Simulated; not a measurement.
# In2Pt: LAPW beside PAW

Aim: solve In2Pt at one geometry with all-electron LAPW, PAW with frozen cores and datasets made for this crystal, and see where they agree.

Program: an electronic-structure code. Level of theory: DFT r²SCAN, scalar-relativistic. These are calculated values, not measurements.

## 1. The starting structure

The structure is cubic, space group Fm-3m (No. 225). The conventional cell has a = 6.411 Å, b = 6.411 Å, c = 6.411 Å, α = 90.00°, β = 90.00°, γ = 90.00°. Around In (site symmetry -43m) lie 4 Pt at 2.78 Å. Pt (site symmetry m-3m) has 8 In at 2.78 Å as nearest neighbours.

Structure file:

```cif
data_structure
_symmetry_space_group_name_H-M 'P 1'
_symmetry_Int_Tables_number 1
_cell_length_a 4.5335
_cell_length_b 4.5335
_cell_length_c 4.5335
_cell_angle_alpha 60.000
_cell_angle_beta 60.000
_cell_angle_gamma 60.000
_cell_volume 65.88
loop_
_atom_site_label
_atom_site_type_symbol
_atom_site_fract_x
_atom_site_fract_y
_atom_site_fract_z
_atom_site_occupancy
In1 In 0.25000 0.25000 0.25000 1
In2 In 0.75000 0.75000 0.75000 1
Pt1 Pt 0.00000 0.00000 0.00000 1
```

The cell is one relaxed in the Materials Project, used as it stands.

Atoms are numbered in the order of the input: In1, In2, Pt3.

## 2. All-electron LAPW

The input, input.yaml:

```yaml
crystal:
  lattice:
    - [0.0, 3.2056489588, 3.2056489588]
    - [3.2056489588, 0.0, 3.2056489588]
    - [3.2056489588, 3.2056489588, 0.0]
  atoms:
    - { symbol: In, position: [0.25, 0.25, 0.25] }
    - { symbol: In, position: [0.75, 0.75, 0.75] }
    - { symbol: Pt, position: [0.0, 0.0, 0.0] }
kpoints:
  mp_grid: { grid: [11, 11, 11] }
  band_path:
    path:
      - [0.0, 0.0, 0.0]
      - [0.5, 0.0, 0.5]
      - [0.625, 0.25, 0.625]
      - [0.375, 0.375, 0.75]
      - [0.0, 0.0, 0.0]
      - [0.5, 0.5, 0.5]
      - [0.5, 0.25, 0.75]
      - [0.5, 0.0, 0.5]
    npoints: 14
scf:
  occupations: { method: fermi_dirac, width: 0.03 }
hamiltonian:
  xc: r2scan
  pseudopotentials: { kind: all_electron, lapw: { basis_error: 0.0005 } }
output:
  forces: true
  stress: true
  eigenvalues: true
  populations: true
  dos: { projected: true, de: 0.2, e_range: [-14, 8] }
```

Command:

```console
$ dft run input.yaml --threads 1 --pin off --max-ram 4096MiB --backend cpu --events-out ev --progress --plain --runs-dir out
```

## 3. PAW with frozen cores

Edit input.yaml of step 2 so:

```diff
@@ -26,3 +26,3 @@
   xc: r2scan
-  pseudopotentials: { kind: all_electron, lapw: { basis_error: 0.0005 } }
+  pseudopotentials: { kind: paw }
 output:
@@ -31,3 +31,9 @@
   eigenvalues: true
+  efg: { contact_densities: true }
   populations: true
+  bader: true
   dos: { projected: true, de: 0.2, e_range: [-14, 8] }
+  write_density: true
+  write_potential: true
+  elf: true
+  volumetric_format: npy
```

## 4. Datasets made for this crystal

Edit input.yaml of step 3 so:

```diff
@@ -21,3 +21,3 @@
       - [0.5, 0.0, 0.5]
-    npoints: 14
+    npoints: 8
 scf:
@@ -26,3 +26,3 @@
   xc: r2scan
-  pseudopotentials: { kind: paw }
+  pseudopotentials: { kind: all_electron, datasets: crystal }
 output:
@@ -32,8 +32 @@
   efg: { contact_densities: true }
-  populations: true
-  bader: true
-  dos: { projected: true, de: 0.2, e_range: [-14, 8] }
-  write_density: true
-  write_potential: true
-  elf: true
-  volumetric_format: npy
```

(Steps that only read results are left out.)

Before running it: what results should come out? Wanted: pressure; gap; Bader charges.

**Answer**, as computed:

| quantity | value |
| --- | --- |
| pressure | LAPW -0.21, PAW -0.24, crystal datasets -0.20 GPa |
| gap (LAPW) | none |
| Bader charges (PAW) | In1 +0.67, Pt3 -1.35 e |

**Reading.** The pressure is within half a GPa of zero, so the volume is close to equilibrium at this level. Bands cross the Fermi level: the crystal is a metal at this level. Within 0.3 eV of the Fermi level the largest projected share is In 5p (64 %). The projection holds only the free atom's occupied shells (In 5s, In 5p, Pt 6s, Pt 5d in this range). PAW lies -0.03 GPa from LAPW in pressure. LAPW took about 2.2 times as long as PAW (74 s against 33 s, on a shared host and with the outputs that each input asks for). Spin-orbit coupling is left out, though the cell holds Pt; in elements this heavy it can shift bands and gaps by tenths of an eV.

Hardware for the timed runs behind this: one thread of Intel Xeon 6975P-C (Granite Rapids). The machines were shared, and the program was a development build.
